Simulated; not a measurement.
A run of the program:

The input input.yaml:

```yaml
crystal:
  lattice:
    - [2.815536182, 0.0, 0.0]
    - [-1.407768091, 2.4383258589, 0.0]
    - [0.0, 0.0, 4.23091597]
  atoms:
    - { symbol: Cr, position: [0.3333333333, 0.6666666667, 0.7532927], spin: 3.75 }
    - { symbol: Cr, position: [0.6666666667, 0.3333333333, 0.2467073], spin: 3.75 }
    - { symbol: C, position: [0.0, 0.0, 0.5] }
hamiltonian:
  xc: pbesol
  pseudopotentials: { kind: paw }
magnetization:
  spin_polarized: true
  initial_magnetization: 7.5
  spin_locking: { lock_magnetization: hard }
kpoints:
  mp_grid: { grid: [9, 9, 5] }
scf:
  occupations: { method: fermi_dirac, width: 0.05 }
  lower_state_search: "off"
output:
  forces: true
  stress: true
  eigenvalues: true
  write_density: true
  write_potential: true
  elf: true
  volumetric_format: npy
```

Potentials or basis: built-in PAW.

Command:

```console
$ dft run input.yaml --threads 2 --pin off --max-ram 5632MiB --backend cpu --events-out ev --progress --plain --runs-dir out
```

Hardware: 2 threads of AMD EPYC 7R13 Processor (Zen 3) (shared host).

Problem. How long does it take, and how much memory?

Solution. Wall time 2.4 s on 2 threads of AMD EPYC 7R13 Processor (Zen 3), with other jobs on the host, peak memory 0.38 GiB. Counts: scf iterations 10, plane waves 579, k points 50, bands 24.
